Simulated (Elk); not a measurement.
The cell is COD entry 1523669, as deposited and not checked against the literature; nothing was relaxed.

A run on GdRh: DFT, AM05, all-electron APW+lo, Dirac cores, scalar-relativistic bands (Elk 11.2.3 with local patches). The input:

```
tasks
  0
  110
  115
  15
  195

xctype
  30

rgkmax
  8.0

gmaxvr
  16.0

lmaxapw
  10

lmaxo
  7

lmaxi
  3

nrmtscf
  2.0

nempty
  8

epspot
  1e-06

epsengy
  1e-05

maxscl
  120

hmaxvr
  6.0

lradstp
  4

swidth
  0.002

reducebf
  0.5

spinpol
  .true.

tforce
  .true.

sppath
  './'

avec
  6.49120923809 0.00000000000 0.00000000000
  0.00000000000 6.49120923809 0.00000000000
  0.00000000000 0.00000000000 6.49120923809

atoms
  2
  'Gd.in'
  1
  0.000000000000 0.000000000000 0.000000000000   0.000 0.000 -0.500
  'Rh.in'
  1
  0.500000000000 0.500000000000 0.500000000000   0.000 0.000 0.000

ngridk
  10 10 10
```

Sphere radii set in the species files: Gd 2.69, Rh 2.50 bohr.

Messages:

```
Error(init0): requested spin-polarised run with spin-unpolarised
 exchange-correlation functional
```

Can this result be used?

No result was made: Error(init0): requested spin-polarised run with spin-unpolarised exchange-correlation functional.

The Elk run behind this (2 atoms in its input) lasted 0.03 s of wall time on one thread of Arm Neoverse N1. The command was `OMP_NUM_THREADS=1 elk`. The host was shared with other jobs, which can slow a run.
